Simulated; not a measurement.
Space group Pm-3m (No. 221). a = 3.008 Å, b = 3.008 Å, c = 3.008 Å, α = 90.00°, β = 90.00°, γ = 90.00°
```tsv
atom	site	symmetry	x	y	z
V	1b	m-3m	0.5000	0.5000	0.5000
Ru	1a	m-3m	0.0000	0.0000	0.0000
```

Equation of state of this VRu structure (not necessarily the ground state), with shape and atoms relaxed at each volume where symmetry leaves them free. It has no gap at any of these volumes. Theory: DFT PBE, scalar-relativistic, plane waves, PAW.

Settings: cutoff 420 eV, Γ-centred mesh 14×14×14 on the computed 2-atom cell, Gaussian smearing of 0.10 eV; collinear spin.

```
V (Å³/atom) E − E(largest V) (meV/atom) P (GPa)
     11.975                        99.40    41.13
     12.383                        11.96    27.95
     12.791                       -44.92    16.94
     13.199                       -76.08     7.76
     13.607                       -85.85    -0.01
     14.016                       -77.25    -6.66
     14.424                       -52.93   -12.33
     14.968                         0.00   -18.55
```

Task: Fit a third-order Birch–Murnaghan equation to E(V).

Result: V0 = 13.61 Å³/atom, B0 = 240 GPa, B0' = 4.5.

Wall-clock times with 2 atoms in the input, where recorded: PBE single point (7 runs), 11 to 25 s each on one thread of Arm Neoverse V1; PBE cell relaxation, 24 s on 4 threads of AMD EPYC 7R43 (Zen 3). Each time covers all that its run computed. The hosts were shared, and the program was a development build.
